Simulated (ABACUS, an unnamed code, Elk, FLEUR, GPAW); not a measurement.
CaO: energy against volume and a worked fit

```
CELL_PARAMETERS angstrom
0.00000 2.40356 2.40356
2.40356 0.00000 2.40356
2.40356 2.40356 0.00000
ATOMIC_POSITIONS crystal
Ca 0.00000 0.00000 0.00000
O 0.50000 0.50000 0.50000
```

The cell is a database's computed one, not the measured one.

The cell was scaled at fixed shape and fractions and run with the unnamed code, all-electron LAPW, scalar-relativistic; PBEsol, k mesh 10 × 10 × 10 on the cell of 2 atoms, fermi-dirac occupations of 0.05 eV, no spin polarisation, no spin-orbit coupling. Energies are those that the program minimises, any entropy of the smearing included.

```tsv
V (Å³/atom)	energy over the lowest row (meV/atom)
13.0524	6.73
13.3301	?
13.6078	0.00
13.8855	2.87
14.1632	9.33
14.4410	19.00
14.7187	31.53
```

Task: Fit the third-order Birch-Murnaghan form, give V0, B0 and B′, and predict the energy left open.

Result: With y = (V0/V)^(2/3), E = E0 + (9 V0 B0/16) [(y - 1)³ B′ + (y - 1)² (6 - 4y)]. Least squares through the rows shown give V0 = 13.5428 Å³/atom, E0 = -0.11 meV, B0 = 115.5 GPa (1 eV/Å³ = 160.218 GPa) and B′ = 4.43, with a largest miss of 0.01 meV. At V = 13.3301 the form with these constants gives 1.13 meV; the run gave 1.13 meV an atom. Other set-ups at this level, from all their volumes (Å³/atom, GPa): ABACUS, PseudoDojo NC SR 0.4.1 PBEsol standard, plane waves: V0 13.509, B0 115.6; Elk, all-electron APW+lo, large basis: V0 13.539, B0 115.3; FLEUR, all-electron, FLAPW: V0 13.539, B0 115.7; GPAW, PAW data sets generated for this functional: V0 13.639, B0 115.

Wall-clock times with 2 atoms in the input, where recorded: PBEsol equation of state in the unnamed code, 48 s on one thread. Each time covers all that its run computed. The hosts were shared, so the times are rough. The unnamed code was a development build.
